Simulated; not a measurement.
SnPt: course of a relaxation

Theory: DFT PBE, scalar-relativistic, plane waves, PAW. (420 eV cutoff, 12×12×8 k-mesh, Gaussian smearing of 0.10 eV, no spin polarisation)

What was changed in NiSn: Ni → Pt on all its sites, cell and atoms relaxed.

Spin–orbit coupling is left out, which can shift energies with elements as heavy as these.

Command:

```bash
dft run input.yaml --threads 1 --pin off --max-ram 2560MiB --backend cpu --events-out ev --progress --plain --runs-dir out
```

Input:

```yaml
crystal:
  lattice:
    - [4.1911931534, 0.0, 0.0]
    - [-2.0955965767, 3.629679743, 0.0]
    - [0.0, 0.0, 5.50633107]
  atoms:
    - { symbol: Pt, position: [0.0, 0.0, 0.0] }
    - { symbol: Pt, position: [0.0, 0.0, 0.5] }
    - { symbol: Sn, position: [0.3333333333, 0.6666666667, 0.25] }
    - { symbol: Sn, position: [0.6666666667, 0.3333333333, 0.75] }
basis:
  ecutwfc: 420
kpoints:
  mp_grid: { grid: [12, 12, 8] }
hamiltonian:
  xc: pbe
scf:
  occupations: { method: gaussian, width: 0.1 }
output:
  forces: true
  stress: true
  eigenvalues: true
relax:
  adjacent_minimum: "off"
  f_tol: 0.01
  max_steps: 60
  cell: { stress_tol: 0.1 }
```

F is the free energy. Steps run on the plane waves of an earlier cell, but the last one, and at times one on the way, on a freshly chosen basis, so a repeated geometry can differ a little in energy.

Steps:

```csv
step,F − F(1) (eV),largest force component (eV/Å),V (Å³/atom),P (GPa)
1,0.0000,0.000,20.942,-0.29
2,0.0001,0.000,20.797,0.51
3,-0.0004,0.000,20.891,-0.04
4,-0.0003,0.000,20.891,-0.03
```

Relaxed structure:

```yaml
crystal:
  lattice:
    - [4.18413, 0.00000, 0.00000]
    - [-2.09206, 3.62356, 0.00000]
    - [0.00000, 0.00000, 5.51169]
  atoms:
    - { symbol: Pt, position: [0.00000, 0.00000, 0.00000] }
    - { symbol: Pt, position: [0.00000, 0.00000, 0.50000] }
    - { symbol: Sn, position: [0.33333, 0.66667, 0.25000] }
    - { symbol: Sn, position: [0.66667, 0.33333, 0.75000] }
```

Symmetry: P6_3/mmc, No. 194, hexagonal system. Conventional cell: a = 4.184 Å, b = 4.184 Å, c = 5.512 Å, α = 90.00°, β = 90.00°, γ = 120.00°. Pt (site symmetry -3m) is surrounded by 2 Pt at 2.76 Å and 6 Sn at 2.78 Å. Sn (site symmetry -6m2) is surrounded by 6 Pt at 2.78 Å.

The run converged. It took 16 s on 1 thread of AMD EPYC 9R45 96-Core Processor (Zen 5), on a shared host, peak memory 0.56 GiB.